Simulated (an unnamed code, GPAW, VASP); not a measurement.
**In2Au: programs and potentials compared**

```
Au In
1.0
     0.00000    3.25100    3.25100
     3.25100    0.00000    3.25100
     3.25100    3.25100    0.00000
Au In
1 2
Direct
  0.00000 0.00000 0.00000
  0.75000 0.75000 0.75000
  0.25000 0.25000 0.25000
```

Alike in all runs: task band structure; functional LDA; k mesh 7 × 7 × 7; occupations fermi-dirac, width 0.05 eV; no spin polarisation; no spin-orbit coupling. LDA stands for any of its common fits. Pressure is positive in compression and, in plane waves, holds the error of the finite cutoff.

```tsv
program and potentials	plane-wave cutoff (eV)	notes	band gap (eV)	pressure (GPa)
unnamed code, all-electron LAPW, scalar-relativistic	-	-	no gap	-0.75
GPAW, the program's PAW data sets (release 1.2.1) made for this functional	600	-	no gap	-1.14
VASP, LDA PAW files Au, In_d, 520 eV	520	-	no gap	-0.70
```

None finds a gap. The pressure spans -1.14 (GPAW, the program's PAW data sets (release 1.2.1) made for this functional) to -0.70 GPa (VASP, LDA PAW files Au, In_d, 520 eV), with all-electron results at -0.75.

Differences between rows come from potentials, basis sets and numerical settings, since the functional is the same but for its coding. Runs on potential files found faulty are left out.

Cost of the runs:

|  | unnamed code | GPAW | VASP |
| --- | --- | --- | --- |
| wall time | 20 s | - | - |
| run on | 2 threads | 1 thread | 1 core |
| processor | Arm Neoverse V1 | Arm Neoverse V1 | AMD EPYC 9R45 (Zen 5) |
| launch command | `dft run input.yaml --threads 2 --pin off --max-ram 8192MiB --backend cpu --events-out ev --progress --plain --runs-dir out` | `OMP_NUM_THREADS=1 python run.py` | `mpirun -np 1 vasp_std > vasp.out` |

Each time is that of a single run on a shared host, so it is rough. A time includes anything else that the run computed. The unnamed code was a development build. These times show the scale of the cost.
